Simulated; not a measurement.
## K₂Se under strain

Theory: DFT PBEsol, scalar-relativistic, plane waves, PAW. Settings: 420 eV cutoff, 6×6×4 k-mesh, Gaussian smearing of 0.02 eV, no spin polarisation.

Starting point, cell and atoms relaxed:

```
CELL_PARAMETERS angstrom
3.80485 3.80485 0.00000
-3.80485 3.80485 0.00000
0.00000 0.00000 7.60969
ATOMIC_POSITIONS crystal
K 0.00000 0.50000 0.75000
K 0.50000 0.00000 0.75000
K 0.50000 0.00000 0.25000
K 0.00000 0.50000 0.25000
Se 0.00000 0.00000 0.00000
Se 0.50000 0.50000 0.50000
```

Deformation: all cell vectors scaled alike, the atoms relaxed, all within the symmetry that the strain leaves. Energies are extrapolated to zero smearing. Stress is positive in compression, on the Cartesian axes of the cell above. Gaps are Kohn–Sham gaps over the whole zone.

```csv
strain (%),ΔE (meV/atom),a (Å),b (Å),c (Å),σxx (GPa),σyy (GPa),σzz (GPa),gap (eV)
-3.0,18.2,5.219,5.219,7.381,1.96,1.96,1.96,2.30
-2.0,7.8,5.273,5.273,7.457,1.22,1.22,1.22,2.24
-1.0,1.9,5.327,5.327,7.534,0.57,0.57,0.57,2.17
+0.0,0.0,5.381,5.381,7.610,0.01,0.01,0.01,2.11
+1.0,1.7,5.435,5.435,7.686,-0.48,-0.48,-0.48,2.05
+2.0,6.6,5.488,5.488,7.762,-0.90,-0.90,-0.90,1.99
+3.0,14.4,5.542,5.542,7.838,-1.26,-1.26,-1.26,1.93
```

Time and hardware: 14 of the runs behind this (inputs of 6 atoms) took 15 to 82 s of wall time each (median 35 s), on one thread (processor not recorded). Launch command: `dft run input.yaml --threads 1 --pin off --max-ram 1331MiB --backend cpu --events-out ev --progress --plain --runs-dir out`. The program was a development build.
